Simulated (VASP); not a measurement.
# LiHg (Pm-3m) in VASP: a series of runs, part 2 of 2

VASP 6.6.1. The steps go on from the part before.

### 4 Relaxation of cell and atoms, PBEsol

File INCAR:

```
SYSTEM = LiHg
ALGO = Fast ; EDIFF = 1E-6
EDIFFG = -0.01 ; ENCUT = 600
GGA = PS ; IBRION = 2
ISIF = 3 ; ISMEAR = -1
LASPH = .True. ; LCHARG = .False.
LREAL = .False. ; LWAVE = .False.
NELM = 60 ; NSW = 60
PREC = Accurate ; SIGMA = 0.05
```

File KPOINTS:

```
k-points
0
Gamma
  8 8 8
  0 0 0
```

File POSCAR:

```
LiHg
1.0
    3.2870000000      0.0000000000      0.0000000000
    0.0000000000      3.2870000000      0.0000000000
    0.0000000000      0.0000000000      3.2870000000
Hg Li
1 1
Direct
    0.5000000000      0.5000000000      0.5000000000
    0.0000000000      0.0000000000      0.0000000000
```

Potentials or basis: VASP PAW PBE potentials, release 64 (Hg, Li_sv).

Command:

```
> cat potpaw_PBE.64/Hg/POTCAR potpaw_PBE.64/Li_sv/POTCAR > POTCAR
> mpirun -np 1 vasp_std > vasp.out
```

OUTCAR:

```text
SYSTEM = LiHg
   EDIFF = 1E-6
   EDIFFG = -0.01
   ENCUT = 600
   GGA = PS
   IBRION = 2
   ISIF = 3
   ISMEAR = -1
   LASPH = .True.
   LREAL = .False.
   NELM = 60
   NSW = 60
   PREC = Accurate

 ion  position               nearest neighbor table
   1  0.500  0.500  0.500-   2 2.85   2 2.85   2 2.85   2 2.85   2 2.85   2 2.85   2 2.85   2 2.85

   2  0.000  0.000  0.000-   1 2.85   1 2.85   1 2.85   1 2.85   1 2.85   1 2.85   1 2.85   1 2.85

  LATTYP: Found a simple cubic cell.
 ALAT       =     3.2870000000

  Lattice vectors:

 A1 = (   3.2870000000,   0.0000000000,   0.0000000000)
 A2 = (   0.0000000000,   3.2870000000,   0.0000000000)
 A3 = (   0.0000000000,   0.0000000000,   3.2870000000)

Analysis of symmetry for initial positions (statically):
=====================================================================
 Subroutine PRICEL returns:
 Original cell was already a primitive cell.

 Routine SETGRP: Setting up the symmetry group for a
 simple cubic supercell.

 Subroutine GETGRP returns: Found 48 space group operations
 (whereof 48 operations were pure point group operations)
 out of a pool of 48 trial point group operations.

The static configuration has the point symmetry O_h .

Analysis of symmetry for dynamics (positions and initial velocities):
=====================================================================
 Subroutine PRICEL returns:
 Original cell was already a primitive cell.

 Routine SETGRP: Setting up the symmetry group for a
 simple cubic supercell.

 Subroutine GETGRP returns: Found 48 space group operations
 (whereof 48 operations were pure point group operations)
 out of a pool of 48 trial point group operations.

The dynamic configuration has the point symmetry O_h .

 Subroutine INISYM returns: Found 48 space group operations
 (whereof 48 operations are pure point group operations),
 and found     1 'primitive' translations

----------------------------------------------------------------------------------------

[... 130 lines left out ...]
   NGX = 13   NGY = 13   NGZ = 13

--------------------------------------- Ionic step        1  -------------------------------------------

 number of electron      15.0000002 magnetization

 Free energy of the ion-electron system (eV)
  ---------------------------------------------------
  ext. energy  EPLUGINS =         0.00000000
  ---------------------------------------------------
  free energy    TOTEN  =        -3.37520740 eV

  energy without entropy =       -3.36373841  energy(sigma->0) =       -3.36947290

------------------------ aborting loop because EDIFF is reached ----------------------------------------

  FORCE on cell =-STRESS in cart. coord.  units (eV):
  Direction    XX          YY          ZZ          XY          YZ          ZX
  --------------------------------------------------------------------------------------
  -------------------------------------------------------------------------------------
  Total       -0.1241233     -0.1241233     -0.1241233     -0.0000000     -0.0000000      0.0000000
  in kB       -5.5996992     -5.5996992     -5.5996992     -0.0000000     -0.0000000      0.0000000
  external PRESSURE =      -5.5996992 kB  Pullay stress =       0.0000000 kB
[... 59 lines left out ...]
--------------------------------------- Ionic step        3  -------------------------------------------

 number of electron      15.0000008 magnetization

 Free energy of the ion-electron system (eV)
  ---------------------------------------------------
  ext. energy  EPLUGINS =         0.00000000
  ---------------------------------------------------
  free energy    TOTEN  =        -3.37628603 eV

  energy without entropy =       -3.36456083  energy(sigma->0) =       -3.37042343

 E-fermi :   2.8360     XC(G=0): -10.2550

 val. band max:        2.8153640986   @ k =   0.3750   0.2500   0.1250
 cond. band min:       2.8395090010   @ k =   0.5000   0.3750   0.2500
 fundamental gap:      0.0241449024
 Fermi energy:         2.8360377079

 k-point     1 :       0.0000    0.0000    0.0000
  band No.  band energies     occupation
      1     -42.6135      2.00000
      2      -5.4036      2.00000
      3      -5.0207      2.00000
      4      -5.0207      2.00000
      5      -3.7697      2.00000
      6      -3.7697      2.00000
      7      -3.7697      2.00000
      8       8.2191      0.00000
      9       8.2191      0.00000
     10       8.2191      0.00000
     11      13.3570      0.00000
[... 309 lines left out ...]
 k-point    24 :       0.5000    0.3750    0.1250
  band No.  band energies     occupation
      1     -42.6063      2.00000
      2      -4.8485      2.00000
      3      -4.5598      2.00000
      4      -4.2769      2.00000
      5      -4.2004      2.00000
      6      -3.5105      2.00000
      7      -0.0461      2.00000
      8       1.9706      2.00000
      9       4.2387      0.00000
     10       8.7900      0.00000
     11      12.4910      0.00000

 [... further k-points ...]
[... 5 lines left out ...]
  --------------------------------------------------------------------------------------
  -------------------------------------------------------------------------------------
  Total        0.0154394      0.0154394      0.0154394     -0.0000000     -0.0000000      0.0000000
  in kB        0.7107343      0.7107343      0.7107343     -0.0000000     -0.0000000      0.0000000
  external PRESSURE =       0.7107343 kB  Pullay stress =       0.0000000 kB
[... 17 lines left out ...]
  FREE ENERGIE OF THE ION-ELECTRON SYSTEM (eV)
  ---------------------------------------------------
  free  energy   TOTEN  =        -3.3762860330 eV

  energy  without entropy=       -3.3645608338  energy(sigma->0) =       -3.37042343

 reached required accuracy - stopping structural energy minimisation
```

OSZICAR:

```text
N       E                     dE             d eps       ncg     rms          rms(c)
DAV:   1     0.924671925901E+02    0.92467E+02   -0.72049E+03   770   0.143E+03
DAV:   2    -0.123009285360E+01   -0.93697E+02   -0.86064E+02   782   0.305E+02
DAV:   3    -0.363582913677E+01   -0.24057E+01   -0.23843E+01   920   0.517E+01
[... 31 lines left out ...]
RMM:   5    -0.337627439477E+01    0.16744E-05   -0.16020E-04   888   0.132E-01    0.146E-02
RMM:   6    -0.337628103547E+01   -0.66407E-05   -0.57933E-05   897   0.802E-02    0.153E-02
RMM:   7    -0.337628313791E+01   -0.21024E-05   -0.32755E-05   802   0.429E-02    0.139E-03
RMM:   8    -0.337628512781E+01   -0.19899E-05   -0.14515E-05   649   0.227E-02    0.176E-03
RMM:   9    -0.337628603296E+01   -0.90514E-06   -0.54618E-06   497   0.148E-02
   3 F= -.33762860E+01 E0= -.33704234E+01  d E =-.107863E-02
```

CONTCAR:

```text
LiHg
   1.00000000000000
     3.2649625022762292   -0.0000000000000000    0.0000000000000000
    -0.0000000000000000    3.2649625022762292    0.0000000000000000
    -0.0000000000000000   -0.0000000000000000    3.2649625022762292
  Hg              Li
     1     1
Direct
     0.5000000000000000    0.5000000000000000    0.5000000000000000
     0.0000000000000000    0.0000000000000000    0.0000000000000000

  0.00000000E+00  0.00000000E+00  0.00000000E+00
  0.00000000E+00  0.00000000E+00  0.00000000E+00
```

Wall time 74 s (1 thread of Intel Xeon Platinum 8375C at 2.90GHz (Ice Lake), shared host); peak memory 0.17 GiB.

Results:

- Free energy: -3.3763 eV
- Relaxed volume: 17.40 Å³/atom
- Relaxed cell: a = 3.265 Å, b = 3.265 Å, c = 3.265 Å, α = 90.00°, β = 90.00°, γ = 90.00°
- Space group after relaxing (to 0.05 Å): Pm-3m (No. 221)
- Energy gained by relaxing: 0.5 meV/atom
- Ionic steps: 3
- Pressure after relaxing: 0.1 GPa
- Band gap on the k mesh: none (metal or under the smearing width)

The path:
| step | energy change (eV) | largest force (eV/Å) | pressure (GPa) | volume (Å³) |
| --- | --- | --- | --- | --- |
| 1 | 0.0000 | 0.0000 | -0.56 | 35.51 |
| 2 | -0.0008 | 0.0000 | -0.29 | 35.20 |
| 3 | -0.0011 | 0.0000 | 0.07 | 34.80 |

Final structure:
```yaml
crystal:
  lattice:
    - [3.26496, 0.00000, 0.00000]
    - [0.00000, 3.26496, 0.00000]
    - [0.00000, 0.00000, 3.26496]
  atoms:
    - { symbol: Hg, position: [0.50000, 0.50000, 0.50000] }
    - { symbol: Li, position: [0.00000, 0.00000, 0.00000] }
```

Levels at points of the mesh, in eV from the Fermi level:
| k point | band 5 | band 6 | band 7 | band 8 | band 9 | band 10 |
| --- | --- | --- | --- | --- | --- | --- |
| (0.00, 0.00, 0.00) | -6.61 | -6.61 | -6.61 | 5.38 | 5.38 | 5.38 |
| (0.50, 0.00, 0.00) | -7.06 | -6.56 | -4.48 | -2.42 | 9.66 | 9.66 |
| (0.50, 0.50, 0.00) | -6.97 | -6.14 | -1.65 | -0.99 | -0.99 | 5.65 |
| (0.50, 0.50, 0.50) | -6.12 | -6.12 | 1.32 | 2.56 | 2.56 | 2.56 |

Caveat: the cutoff is under 1.25 times the usual one of these potentials, so pressure, stress and relaxed cells hold a basis-set (Pulay) error; the PAW data sets were made with another functional, which shifts forces and pressure a little. Spin-orbit coupling is left out, which matters for the levels of Hg.

### 5 Summary

```csv
level,potentials or basis,gap on the mesh (eV),pressure (GPa),relaxed volume (Å³/atom)
LDA,"VASP PAW LDA potentials, release 64 (Hg, Li_sv)",none,0.0,16.46
PBE,"VASP PAW PBE potentials, release 64 (Hg, Li_sv)",none,0.0,18.85
PBEsol,"VASP PAW PBE potentials, release 64 (Hg, Li_sv)",none,0.1,17.40
```

Alike in all rows: task relaxation of cell and atoms; no spin polarisation; cell relaxed; k mesh 8 × 8 × 8; cutoff (eV) 600; smearing fermi-dirac 0.05 eV.

Caveats: the cutoff is under 1.25 times the usual one of these potentials, so pressure, stress and relaxed cells hold a basis-set (Pulay) error; the PAW data sets were made with another functional, which shifts forces and pressure a little (some runs).

Total energies depend on the potentials used, so only differences within one code and one set of settings carry meaning.
